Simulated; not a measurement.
Runs of the program on LaP2Ru2. It takes space group I4/mmm (No. 139, tetragonal). Conventional cell: a = 4.025 Å, b = 4.025 Å, c = 10.951 Å, α = 90.00°, β = 90.00°, γ = 90.00°. Around La (site symmetry 4/mmm) lie 8 P at 3.26 Å and 8 Ru at 3.40 Å. Ru (site symmetry -4m2) is surrounded by 4 P at 2.32 Å. Around P (site symmetry 4mm) lie 4 Ru at 2.32 Å. The cell is a database's computed one.

```csv
level,gap on the mesh (eV),pressure (GPa),relaxed volume (Å³/atom)
PBEsol+D3(BJ)-ATM,none,0.0,16.09
PBEsol+D3(BJ),none,0.0,15.96
PBEsol,none,0.0,(a)
PBEsol+D4,none,0.0,16.62
```

Alike in all rows: task relaxation of cell and atoms; potentials or basis built-in PAW; no spin polarisation; cell relaxed; k mesh 9 × 9 × 9; cutoff (eV) 420; smearing fermi-dirac 0.05 eV.

Question: Estimate the missing entries.

Answer: (a) 17.07.

Caveats: the plane-wave basis is chosen anew once the cell has moved, so the energies of steps on either side of that aren't comparable; the PAW data sets come from PBE, with cores solved anew for the run's functional, which leaves a small shift of forces and pressure; pairwise dispersion overbinds metals, which lowers pressure and volume (some runs).

A k mesh can miss the band edges, and the runs leave out spin-orbit coupling on La, Ru.

A gap of «none» marks a metal or a gap under the smearing width.

Run times: 4 timed runs behind this (inputs of 5 atoms) took 77 s to 1.9 min of wall time each, on one thread of Intel Xeon at 2.3 GHz. Among them: PBEsol+D4 cell relaxation, 77 s; PBEsol cell relaxation, 87 s; PBEsol+D3(BJ) cell relaxation, 97 s. This isn't a like-for-like benchmark. The hosts were shared, so the times are rough. The program was a development build.
